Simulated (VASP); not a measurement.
# BaO2 (I4/mmm) in VASP: settings compared, part 3 of 3

VASP 6.6.1. The steps go on from the part before.

## Step 5: Band structure, PBE, spin-orbit coupling, no magnetisation

The input, POSCAR:

```
BaO2
1.0
   -1.9008000000      1.9008000000      3.3893000000
    1.9008000000     -1.9008000000      3.3893000000
    1.9008000000      1.9008000000     -3.3893000000
Ba O
1 2
Direct
    0.0000000000      0.0000000000      0.0000000000
    0.6093000000      0.6093000000      0.0000000000
    0.3907000000      0.3907000000      0.0000000000
```

The input, INCAR.step1:

```
PREC = Accurate
ENCUT = 520
EDIFF = 1E-6
ISMEAR = -1
SIGMA = 0.05
LREAL = F
LASPH = T
NELM = 100
ALGO = Fast
ISIF = 2
LWAVE = F
LCHARG = T
LNONCOLLINEAR = T
MAGMOM = 0 0 0 0 0 0 0 0 0
LORBIT = 11
LSORBIT = T
GGA_COMPAT = F
GGA = PE
NBANDS = 35
```

The input, KPOINTS.step1:

```
Automatic mesh
0
Gamma
  7 7 7
```

The input, INCAR.step2:

```
PREC = Accurate
ENCUT = 520
EDIFF = 1E-6
ISMEAR = 0
SIGMA = 0.05
LREAL = F
LASPH = T
NELM = 100
ALGO = Fast
ISIF = 2
LWAVE = F
LCHARG = F
LNONCOLLINEAR = T
MAGMOM = 0 0 0 0 0 0 0 0 0
LORBIT = 11
LSORBIT = T
GGA_COMPAT = F
GGA = PE
NBANDS = 35
ICHARG = 11
```

The input, KPOINTS.step2:

```
path GXYSGZS1NPY1Z,XP
10
line-mode
reciprocal
 0.0000000000  0.0000000000  0.0000000000  G
 0.0000000000  0.0000000000  0.5000000000  X

 0.0000000000  0.0000000000  0.5000000000  X
-0.1572616499  0.1572616499  0.5000000000  Y

-0.1572616499  0.1572616499  0.5000000000  Y
-0.3286308249  0.3286308249  0.3286308249  S

-0.3286308249  0.3286308249  0.3286308249  S
 0.0000000000  0.0000000000  0.0000000000  G

 0.0000000000  0.0000000000  0.0000000000  G
 0.5000000000  0.5000000000 -0.5000000000  Z

 0.5000000000  0.5000000000 -0.5000000000  Z
 0.3286308249  0.6713691751 -0.3286308249  S1

 0.3286308249  0.6713691751 -0.3286308249  S1
 0.0000000000  0.5000000000  0.0000000000  N

 0.0000000000  0.5000000000  0.0000000000  N
 0.2500000000  0.2500000000  0.2500000000  P

 0.2500000000  0.2500000000  0.2500000000  P
 0.5000000000  0.5000000000 -0.1572616499  Y1

 0.5000000000  0.5000000000 -0.1572616499  Y1
 0.5000000000  0.5000000000 -0.5000000000  Z

 0.0000000000  0.0000000000  0.5000000000  X
 0.2500000000  0.2500000000  0.2500000000  P
```

Potentials or basis: VASP PAW PBE potentials, release 64 (Ba_sv, O).

Launch:

```bash
$ cat potpaw_PBE.64/Ba_sv/POTCAR potpaw_PBE.64/O/POTCAR > POTCAR
$ cp INCAR.step1 INCAR
$ cp KPOINTS.step1 KPOINTS
$ mpirun -np 1 vasp_ncl > vasp.out
$ cp INCAR.step2 INCAR
$ cp KPOINTS.step2 KPOINTS
$ mpirun -np 1 vasp_ncl > vasp.out
```

OUTCAR:

```text
PREC = Accurate
   ENCUT = 520
   EDIFF = 1E-6
   ISMEAR = 0
   LREAL = F
   LASPH = T
   NELM = 100
   ISIF = 2
   LNONCOLLINEAR = T
   LORBIT = 11
   LSORBIT = T
   GGA = PE
   ICHARG = 11

 ion  position               nearest neighbor table
   1  0.000  0.000  0.000-   2 2.65   3 2.65   2 2.79   2 2.79   2 2.79   3 2.79   3 2.79   3 2.79
                             2 2.79   3 2.79
   2  0.609  0.609  0.000-   3 1.48   1 2.65   1 2.79   1 2.79   1 2.79   1 2.79
   3  0.391  0.391  0.000-   2 1.48   1 2.65   1 2.79   1 2.79   1 2.79   1 2.79

  LATTYP: Found a body centered tetragonal cell.
 ALAT       =     3.8016000000
 C/A-ratio  =     1.7830913300

  Lattice vectors:

 A1 = (  -1.9008000000,   1.9008000000,   3.3893000000)
 A2 = (   1.9008000000,  -1.9008000000,   3.3893000000)
 A3 = (   1.9008000000,   1.9008000000,  -3.3893000000)

Analysis of symmetry for initial positions (statically):
=====================================================================
 Subroutine PRICEL returns:
 Original cell was already a primitive cell.

 Routine SETGRP: Setting up the symmetry group for a
 body centered tetragonal supercell.

 Subroutine GETGRP returns: Found 16 space group operations
 (whereof 16 operations were pure point group operations)
 out of a pool of 16 trial point group operations.

The static configuration has the point symmetry D_4h.

Analysis of symmetry for dynamics (positions and initial velocities):
=====================================================================
 Subroutine PRICEL returns:
 Original cell was already a primitive cell.

[... 1080 lines left out ...]
    -1.900800000  1.900800000  3.389300000     0.000000000  0.263047138  0.147523087
     1.900800000 -1.900800000  3.389300000     0.263047138  0.000000000  0.147523087
     1.900800000  1.900800000 -3.389300000     0.263047138  0.263047138  0.000000000

 POSITION                                       TOTAL-FORCE (eV/Angst)
 -----------------------------------------------------------------------------------
      0.00000      0.00000      0.00000         0.000000      0.000000     -0.000000
      0.00000      0.00000      4.13020         0.000000      0.000000      0.220588
      0.00000      0.00000      2.64840        -0.000000     -0.000000     -0.220588
 -----------------------------------------------------------------------------------
    total drift:                               -0.000000      0.000000     -0.000000

  FREE ENERGIE OF THE ION-ELECTRON SYSTEM (eV)
  ---------------------------------------------------
  free  energy   TOTEN  =       -17.2666601042 eV

  energy  without entropy=      -17.2666601042  energy(sigma->0) =      -17.26666010

 Spin-Orbit-Coupling matrix elements

 Ion:    1  E_soc:     -0.3870875
 l=   1
     0.0000000    -0.0646099    -0.0638616
    -0.0646099     0.0000000    -0.0646099
    -0.0638616    -0.0646099     0.0000000
 l=   2
     0.0000000    -0.0000390     0.0000000    -0.0000390    -0.0000553
    -0.0000390     0.0000000    -0.0001096    -0.0000547    -0.0000276
     0.0000000    -0.0001096     0.0000000    -0.0001096     0.0000000
    -0.0000390    -0.0000547    -0.0001096     0.0000000    -0.0000276
    -0.0000553    -0.0000276     0.0000000    -0.0000276     0.0000000
 l=   3
     0.0000000     0.0000000     0.0000000     0.0000000     0.0000000     0.0000000     0.0000000
     0.0000000     0.0000000     0.0000000     0.0000000     0.0000000     0.0000000     0.0000000
     0.0000000     0.0000000     0.0000000     0.0000000     0.0000000     0.0000000     0.0000000
     0.0000000     0.0000000     0.0000000     0.0000000     0.0000000     0.0000000     0.0000000
[... 29 lines left out ...]
 l=   2
     0.0000000     0.0000000     0.0000000     0.0000000     0.0000000
     0.0000000     0.0000000     0.0000000     0.0000000     0.0000000
     0.0000000     0.0000000     0.0000000     0.0000000     0.0000000
     0.0000000     0.0000000     0.0000000     0.0000000     0.0000000
     0.0000000     0.0000000     0.0000000     0.0000000     0.0000000
 l=   3
     0.0000000     0.0000000     0.0000000     0.0000000     0.0000000     0.0000000     0.0000000
     0.0000000     0.0000000     0.0000000     0.0000000     0.0000000     0.0000000     0.0000000
     0.0000000     0.0000000     0.0000000     0.0000000     0.0000000     0.0000000     0.0000000
     0.0000000     0.0000000     0.0000000     0.0000000     0.0000000     0.0000000     0.0000000
     0.0000000     0.0000000     0.0000000     0.0000000     0.0000000     0.0000000     0.0000000
     0.0000000     0.0000000     0.0000000     0.0000000     0.0000000     0.0000000     0.0000000
     0.0000000     0.0000000     0.0000000     0.0000000     0.0000000     0.0000000     0.0000000

 total charge

# of ion       s       p       d       tot
------------------------------------------
    1        1.990   5.636   0.301   7.927
    2        1.577   3.375   0.000   4.952
    3        1.577   3.375   0.000   4.952
--------------------------------------------------
tot          5.144  12.387   0.301  17.832

 magnetization (x)

# of ion       s       p       d       tot
------------------------------------------
    1        0.000   0.000   0.000   0.000
    2        0.000  -0.000   0.000  -0.000
    3        0.000  -0.000   0.000  -0.000
--------------------------------------------------
tot          0.000  -0.000   0.000  -0.000

 magnetization (y)

# of ion       s       p       d       tot
------------------------------------------
    1        0.000  -0.000   0.000  -0.000
    2       -0.000   0.000   0.000   0.000
    3       -0.000   0.000   0.000   0.000
--------------------------------------------------
tot         -0.000   0.000   0.000   0.000

 magnetization (z)

# of ion       s       p       d       tot
------------------------------------------
    1        0.000   0.000  -0.000  -0.000
    2        0.000   0.000   0.000   0.000
    3        0.000   0.000   0.000   0.000
--------------------------------------------------
tot          0.000   0.000  -0.000  -0.000
```

OUTCAR.step1:

```text
PREC = Accurate
   ENCUT = 520
   EDIFF = 1E-6
   ISMEAR = -1
   LREAL = F
   LASPH = T
   NELM = 100
   ISIF = 2
   LNONCOLLINEAR = T
   LORBIT = 11
[... 1229 lines left out ...]
# of ion       s       p       d       tot
------------------------------------------
    1        0.000   0.000   0.000   0.000
    2        0.000  -0.000   0.000  -0.000
    3        0.000  -0.000   0.000  -0.000
--------------------------------------------------
tot          0.000  -0.000   0.000  -0.000

 magnetization (z)

# of ion       s       p       d       tot
------------------------------------------
    1        0.000  -0.000  -0.000  -0.000
    2        0.000   0.000   0.000   0.000
    3        0.000   0.000   0.000   0.000
--------------------------------------------------
tot          0.000  -0.000  -0.000  -0.000
```

Run time: 11 min. Hardware: 1 thread of Intel Xeon Platinum 8259CL at 2.50GHz (Skylake/Cascade Lake), shared host; peak memory 0.46 GiB.

Caveat: the log is that of the step along the path at fixed density, whose energy, stress, charges and moments have no meaning.

## Step 6: Band structure, LDA

POSCAR is that of step 5.

The input, INCAR.step1:

```
PREC     = Accurate       # precision mode
ENCUT    = 520            # plane-wave cutoff, eV
EDIFF    = 1E-6           # SCF threshold, eV
ISMEAR   = -1             # smearing method
SIGMA    = 0.05           # smearing width, eV
LREAL    = False          # projectors in reciprocal space
LASPH    = True           # aspherical terms in the spheres
NELM     = 100            # most SCF steps
ALGO     = Normal         # electronic algorithm
ISIF     = 2              # what is computed and relaxed
LWAVE    = False          # write WAVECAR
LCHARG   = True           # write CHGCAR
GGA      = CA             # functional
```

The input, KPOINTS.step1:

```
regular mesh
0
Gamma
  10 10 10
```

The input, INCAR.step2:

```
PREC     = Accurate       # precision mode
ENCUT    = 520            # plane-wave cutoff, eV
EDIFF    = 1E-6           # SCF threshold, eV
ISMEAR   = 0              # smearing method
SIGMA    = 0.05           # smearing width, eV
LREAL    = False          # projectors in reciprocal space
LASPH    = True           # aspherical terms in the spheres
NELM     = 100            # most SCF steps
ALGO     = Normal         # electronic algorithm
ISIF     = 2              # what is computed and relaxed
LWAVE    = False          # write WAVECAR
LCHARG   = False          # write CHGCAR
GGA      = CA             # functional
ICHARG   = 11             # starting density
```

KPOINTS.step2, as its differences from that of step 5:

```diff
@@ -1,3 +1,3 @@
 path GXYSGZS1NPY1Z,XP
-10
+20
 line-mode
```

Potentials or basis: VASP PAW LDA potentials, release 64 (Ba_sv, O).

Launch:

```bash
$ cat potpaw_LDA.64/Ba_sv/POTCAR potpaw_LDA.64/O/POTCAR > POTCAR
$ cp INCAR.step1 INCAR
$ cp KPOINTS.step1 KPOINTS
$ mpirun -np 1 vasp_std > vasp.out
$ cp INCAR.step2 INCAR
$ cp KPOINTS.step2 KPOINTS
$ mpirun -np 1 vasp_std > vasp.out
```

Run time: 2.3 min. Hardware: 1 thread of Intel Xeon Platinum 8259CL at 2.50GHz (Skylake/Cascade Lake), shared host; peak memory 0.27 GiB.

It converged, with:

```
Band gap on the k mesh  : 1.93 eV, direct
Band gap along the path : 1.93 eV, direct
```

Levels at the corners of the path, in eV from the valence-band top:
```csv
point,band 7,band 8,band 9,band 10,band 11,band 12,band 13,band 14,band 15
Γ,-6.42,-3.51,-3.51,-1.22,-1.22,3.12,4.41,4.99,7.17
X,-5.80,-3.21,-3.14,-2.38,-0.25,4.72,6.27,6.50,7.93
X,-5.80,-3.21,-3.14,-2.38,-0.25,4.72,6.27,6.50,7.93
Y,-5.72,-4.06,-3.30,-1.62,-0.19,4.60,5.90,6.64,7.34
Y,-5.72,-4.06,-3.30,-1.62,-0.19,4.60,5.90,6.64,7.34
S,-5.63,-4.49,-4.36,-0.29,-0.18,4.35,4.38,5.54,7.63
S,-5.63,-4.49,-4.36,-0.29,-0.18,4.35,4.38,5.54,7.61
Γ,-6.42,-3.51,-3.51,-1.22,-1.22,3.12,4.41,4.99,7.19
Γ,-6.42,-3.51,-3.51,-1.22,-1.22,3.12,4.41,4.99,7.18
Z,-5.40,-3.49,-3.49,0.00,0.00,1.93,4.23,5.76,7.95
Z,-5.40,-3.49,-3.49,0.00,0.00,1.93,4.23,5.76,7.95
S1,-5.63,-4.49,-4.36,-0.29,-0.18,4.35,4.38,5.54,7.63
S1,-5.63,-4.49,-4.36,-0.29,-0.18,4.35,4.38,5.54,7.64
N,-4.95,-4.83,-4.66,-0.47,-0.34,2.97,4.84,5.88,7.13
N,-4.95,-4.83,-4.66,-0.47,-0.34,2.97,4.84,5.88,7.13
P,-4.92,-3.26,-3.26,-1.24,-1.24,3.34,6.42,6.42,6.53
P,-4.92,-3.26,-3.26,-1.24,-1.24,3.34,6.42,6.42,6.53
Y1,-5.72,-4.06,-3.30,-1.62,-0.19,4.60,5.90,6.64,7.34
Y1,-5.72,-4.06,-3.30,-1.62,-0.19,4.60,5.90,6.64,7.34
Z,-5.40,-3.49,-3.49,0.00,0.00,1.93,4.23,5.76,7.95
X,-5.80,-3.21,-3.14,-2.38,-0.25,4.72,6.27,6.50,7.93
P,-4.92,-3.26,-3.26,-1.24,-1.24,3.34,6.42,6.42,6.53
```

Caveat: the log is that of the step along the path at fixed density, whose energy, stress, charges and moments have no meaning; spin-orbit coupling is left out, which moves the levels of the heavy elements. Expect the measured gap to be larger: semilocal functionals such as LDA lack the derivative discontinuity.

## Step 7: Overview

```csv
level,potentials or basis,spin,k mesh,gap on the mesh (eV),pressure (GPa),largest force (eV/Å)
revTPSS,"VASP PAW PBE potentials, release 64 (Ba_sv, O)",off,10 × 10 × 10,2.16,3.3,0.51
MS2,"VASP PAW PBE potentials, release 64 (Ba_sv, O)",off,10 × 10 × 10,2.47,3.7,0.94
PBE,"VASP PAW PBE potentials, release 64 (Ba_sv, O)",off,10 × 10 × 10,2.16,-,-
PBE,"VASP PAW PBE potentials, release 64 (Ba_sv, O)","SOC, no magnetisation",7 × 7 × 7,-,-,-
LDA,"VASP PAW LDA potentials, release 64 (Ba_sv, O)",off,10 × 10 × 10,1.93,-,-
```

Alike in all rows: task band structure; cell as given; cutoff (eV) 520; smearing fermi-dirac 0.05 eV.

Caveats: spin-orbit coupling is left out, which moves the levels of the heavy elements (some runs); the PAW data sets were made with another functional, which shifts forces and pressure a little (some runs).

Total energies depend on the potentials used, so only differences within one code and one set of settings carry meaning.
